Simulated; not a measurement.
**One structure, 3 elements: TiOs, ZrOs, HfOs**

Plane-wave DFT with scalar-relativistic PAW potentials, cutoff 420 eV, Γ-centred meshes chosen by cell and gap, Gaussian smearing with energies taken to zero width. Every cell was relaxed (cell and atoms) in a run of its own, within the symmetry of its start. Functional: PBEsol.

All members share space group Pm-3m and the same sites; only the element on one set of sites changes (Ti, Zr, Hf). Members needn't be the stable form of their composition. Energies over the elements, where given, are against the elements' standard states in the same functional (H₂, N₂, O₂ and halogens uncorrected, Hg as a solid). The first member:

Space group Pm-3m (No. 221). a = 3.062 Å, b = 3.062 Å, c = 3.062 Å, α = 90.00°, β = 90.00°, γ = 90.00°
```csv
atom,site,symmetry,x,y,z
Ti,1b,m-3m,0.5000,0.5000,0.5000
Os,1a,m-3m,0.0000,0.0000,0.0000
```

```csv
compound,V (Å³/atom),a (Å),energy over elements (eV/atom)
TiOs,14.36,3.062,-0.705
HfOs,16.76,3.224,-0.648
```

Predict the member with Zr.

V (Å³/atom) 17.12, a (Å) 3.247, energy over elements (eV/atom) -0.526. Interpolating linearly in period between Ti and Hf would give 15.56 Å³/atom (9.2 % too small), with -0.676 eV/atom over the elements. Over the whole series the volume has no steady trend down the group (least for Ti); all are metallic on the mesh; binding against the elements is strongest for Ti. Hf is no larger than Zr here (16.76 against 17.12 Å³/atom), as one expects from the lanthanide contraction and relativistic shrinking of 6s.

Spin-orbit coupling is left out, which matters for the bands of heavy elements.

Timing: 7 timed runs behind this (inputs of 2 atoms) took 1.2 to 36 s of wall time each (median 17 s), on 1 to 4 threads of Arm Neoverse V1 or Intel Xeon Platinum 8259CL (Skylake/Cascade Lake), where recorded. Launch command of the longest: `dft run input.yaml --threads 1 --pin off --max-ram 3072MiB --backend cpu --events-out ev --progress --plain --runs-dir out`. Some hosts were shared with other jobs. The program was a development build.
